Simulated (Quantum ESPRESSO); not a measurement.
# InTe: phonons with PBE

InTe:

```
Te In
1.0
     0.00000    3.08000    3.08000
     3.08000    0.00000    3.08000
     3.08000    3.08000    0.00000
Te In
1 1
Direct
  0.50000 0.50000 0.50000
  0.00000 0.00000 0.00000
```

| Quantity | Value |
| --- | --- |
| Program | Quantum ESPRESSO 7.5 |
| Task | phonons |
| Functional | PBE |
| Potentials or basis | GBRV 1.5 PBE |
| Cutoff | 612 eV |
| Density cutoff | 4898 eV |
| k mesh | 8 × 8 × 8 |
| Occupations | cold, width 0.136 eV |
| Spin | no spin polarisation |
| Mixing beta | 0.5 |
| Most SCF iterations | 120 |
| SCF threshold | 4e-10 Ry |

| Quantity | Value |
| --- | --- |
| Relaxed volume | 30.69 Å³/atom |
| Relaxed cell | a = 4.428 Å, b = 4.428 Å, c = 4.428 Å, α = 60.00°, β = 60.00°, γ = 60.00° |
| Space group after relaxing (to 0.05 Å) | Fm-3m (No. 225) |
| Pressure after relaxing | 0.1 GPa |
| Band gap on the k mesh | none (metal or under the smearing width) |
| Highest phonon frequency at Γ | 79 cm⁻¹ |

The path:
```tsv
step	energy change (eV)	largest force (eV/Å)	pressure (GPa)	volume (Å³)
1	0.0000	0.0000	2.40	58.44
2	-0.0093	0.0000	1.75	59.16
3	-0.0163	0.0000	1.07	59.95
4	-0.0209	0.0000	0.15	61.16
5	-0.0210	0.0000	0.01	61.36
6	-0.0210	0.0000	0.00	61.37
```

Final structure:
```
CELL_PARAMETERS angstrom
0.00000 3.13074 3.13074
3.13074 0.00000 3.13074
3.13074 3.13074 0.00000
ATOMIC_POSITIONS crystal
Te 0.50000 0.50000 0.50000
In 0.00000 0.00000 0.00000
```

Levels at points of the mesh, in eV from the Fermi level:
```csv
k point,band 6,band 7,band 8,band 9,band 10,band 11,band 12,band 13,band 14,band 15
"(0.00, 0.00, 0.00)",-12.37,-2.49,-1.61,-1.61,-1.61,5.27,5.27,5.27,5.49,5.49
"(0.00, 0.00, -0.50)",-11.32,-6.76,-1.38,-1.38,1.07,1.90,1.90,1.90,8.64,9.53
"(0.00, -0.50, -0.50)",-10.80,-5.00,-4.06,-3.14,-3.14,2.81,6.67,6.67,7.65,10.24
```

Phonon frequencies in cm⁻¹ (negative: imaginary):
```
              q point     frequencies
(0.000, 0.000, 0.000)  1 1 1 79 79 79
```

Optical modes at Γ, degenerate ones joined:
```csv
cm⁻¹,components,symmetry,active in
79,3,T1u,IR
```

It took 7.3 min on 1 thread of Arm Neoverse V1, with other jobs on the host, peak memory 0.22 GiB.

Spin-orbit coupling is left out, which matters for the levels of Te.
